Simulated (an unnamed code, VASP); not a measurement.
**One calculation of EuO, two programs**

```
Eu O
1.0
     0.00000    2.55469    2.55469
     2.55469    0.00000    2.55469
     2.55469    2.55469    0.00000
Eu O
1 1
Cartesian
  0.0000 0.0000 0.0000
  2.5547 2.5547 2.5547
```

Alike in both runs: task single point; functional PBEsol; k mesh 9 × 9 × 9; collinear spin.

|  | VASP | unnamed code |
| --- | --- | --- |
| version | VASP 6.6.1 | unnamed code |
| potentials or method | VASP PAW PBE potentials, release 64 (Eu, O) | plane waves, PAW |
| plane-wave cutoff (eV) | 520 | 476 |
| occupations | methfessel-paxton of order 1, width 0.1 eV | methfessel-paxton of order 1 |
| valence electrons in the cell | 23 | 23 |

The unnamed code gave:

* net moment per atom (μB): 3.48
* size of the moment on the site where the two differ most (μB): 0.08

Task: Which values does VASP return?

Result: net moment per atom (μB): 3.48; size of the moment on the site where the two differ most (μB): 0.10.

Site moments also hang on the region over which each program counts them. The unnamed code warned: «given_moment_on_shells».

Caveats: spin-orbit coupling is left out, which moves the levels of the heavy elements; a cell with one magnetic atom can't hold antiferromagnetic order, which such compounds often take; without U or exact exchange the f levels are misplaced, which can close gaps and shift moments and volumes. The state reached can hang on the start; a lower one may exist. With open d or f shells a metallic result of PBEsol can be an artefact of self-interaction; +U or a hybrid may open a gap.
